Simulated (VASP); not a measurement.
Crystal: InCo3N.

```xyz
5
Lattice="3.8271 0.0000 0.0000 0.0000 3.8271 0.0000 0.0000 0.0000 3.8271" Properties=species:S:1:pos:R:3 pbc="T T T"
In    0.0000    0.0000    0.0000
Co    0.0000    1.9136    1.9136
Co    1.9136    0.0000    1.9136
Co    1.9136    1.9136    0.0000
N     1.9136    1.9136    1.9136
```

The cell comes from a database or a generator and needn't be the stable form of this composition.

Base run:

```yaml
Program: VASP 6.6.1
Functional: PBEsol
Potentials_or_basis: VASP PAW PBE potentials, release 64 (In_d, Co, N)
Cutoff: 520 eV
k_mesh: 5 × 5 × 5
Occupations: fermi-dirac, width 0.05 eV
Spin: collinear spin, ferromagnetic start
Starting_moments: "[0.0, 2.0, 2.0, 2.0, 0.0] μB"
```

Its results: pressure -6.1 GPa; net moment 2.58 μB per cell; site moments In -0.05; Co +0.86; N +0.09 μB.

Task: After a change of settings the same cell gave: pressure 7.1 GPa; net moment 2.83 μB per cell; site moments In -0.05; Co +0.95; N +0.11 μB. Which change was it?
A. functional from PBEsol to SCAN
B. functional from PBEsol to TPSS
C. functional from PBEsol to r2SCAN
D. functional from PBEsol to revPBE

Result: D.

revPBE binds less tightly than PBEsol, so the same cell stands under more pressure.

Caveats: the PAW data sets were made with another functional, which shifts forces and pressure a little.

Runs at the PBE level aren't shown here.

Time and hardware: 11 timed runs behind this (inputs of 5 atoms) took 1.7 to 8.3 min of wall time each (median 2.2 min), on one MPI rank of Intel Xeon Platinum 8259CL (Skylake/Cascade Lake). Among them: PBEsol band structure, 1.9 min; revPBE band structure, 1.9 min; r2SCAN band structure, 6 min; SCAN band structure, 6.5 min; TPSS band structure, 8.3 min. Each time covers all that its run computed. The hosts were shared, so the times are rough.
